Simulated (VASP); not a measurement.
Mo4P3: density of states with PBE+U

The system is Mo4P3, a slab with vacuum.

```
Mo P
1.0
     3.22300    0.00000    0.00000
    -1.61150    2.79120    0.00000
     0.00000    0.00000   24.57300
Mo P
4 3
Direct
  0.00000 0.00000 0.30521
  0.00000 0.00000 0.43507
  0.00000 0.00000 0.56493
  0.00000 0.00000 0.69479
  0.33333 0.66667 0.37014
  0.33333 0.66667 0.50000
  0.33333 0.66667 0.62986
```

```
Program                 : VASP 6.6.1
Task                    : density of states
Functional              : PBE
Potentials or basis     : VASP PAW PBE potentials, release 64 (Mo_sv, P)
Cutoff                  : 520 eV
k mesh                  : 7 × 7 × 1
Occupations             : fermi-dirac, width 0.05 eV
Spin                    : no spin polarisation
Hubbard terms           : Mo d U = 8 eV
Dipole correction       : yes
k mesh for the DOS      : 11 × 11 × 1
Occupations for the DOS : tetrahedron
Further INCAR settings  : ALGO = Fast; EDIFF = 1e-07
```

```json
{
 "Valence electrons inside the program's atomic spheres": "Mo 12.19, 12.49; P 2.48, 2.52"
}
```

Levels at points of the mesh, in eV from the Fermi level:
| k point | band 31 | band 32 | band 33 | band 34 | band 35 | band 36 | band 37 | band 38 | band 39 | band 40 |
| --- | --- | --- | --- | --- | --- | --- | --- | --- | --- | --- |
| (0.00, 0.00, 0.00) | -1.23 | -1.04 | -1.04 | -0.45 | -0.45 | 0.15 | 0.19 | 0.42 | 0.62 | 0.62 |

States per cell in windows of 1 eV (zero at the Fermi level; states under -8 eV left out):
```tsv
from (eV)	total	Mo1_d	Mo4_d	Mo2_d	Mo3_d	P6_p	P5_p
-8.0	0.07	0.00	0.00	0.00	0.00	0.01	0.00
-7.0	3.26	0.09	0.09	0.25	0.25	0.35	0.20
-6.0	3.54	0.14	0.14	0.29	0.29	0.21	0.31
-5.0	5.10	0.32	0.32	0.59	0.59	0.36	0.43
-4.0	4.83	0.45	0.45	0.50	0.50	0.37	0.36
-3.0	2.69	0.27	0.27	0.41	0.41	0.19	0.12
-2.0	6.92	0.92	0.92	1.11	1.11	0.04	0.04
-1.0	8.85	1.92	1.92	0.90	0.90	0.04	0.05
0.0	2.98	0.50	0.50	0.40	0.40	0.11	0.06
1.0	3.46	0.63	0.63	0.46	0.46	0.05	0.05
2.0	6.22	0.84	0.84	1.09	1.09	0.11	0.09
3.0	1.05	0.17	0.17	0.20	0.20	0.01	0.02
4.0	0.00	0.00	0.00	0.00	0.00	0.00	0.00
5.0	0.00	0.00	0.00	0.00	0.00	0.00	0.00
```

Eigenvalues of the final occupation matrices:
```csv
site,spin,trace,eigenvalues
site 1 d,1,1.90,0.12 0.25 0.25 0.64 0.64
site 1 d,2,1.90,0.12 0.25 0.25 0.64 0.64
site 2 d,1,2.02,0.26 0.36 0.36 0.52 0.52
site 2 d,2,2.02,0.26 0.36 0.36 0.52 0.52
site 3 d,1,2.02,0.26 0.36 0.36 0.52 0.52
site 3 d,2,2.02,0.26 0.36 0.36 0.52 0.52
site 4 d,1,1.90,0.12 0.25 0.25 0.64 0.64
site 4 d,2,1.90,0.12 0.25 0.25 0.64 0.64
```

It took 3.4 min on 1 thread of Intel(R) Xeon(R) 6975P-C (Granite Rapids), on a shared host, peak memory 0.36 GiB.

Caveat: U without spin polarisation on a metal has little footing; the U is typed as a test and isn't derived for this compound.
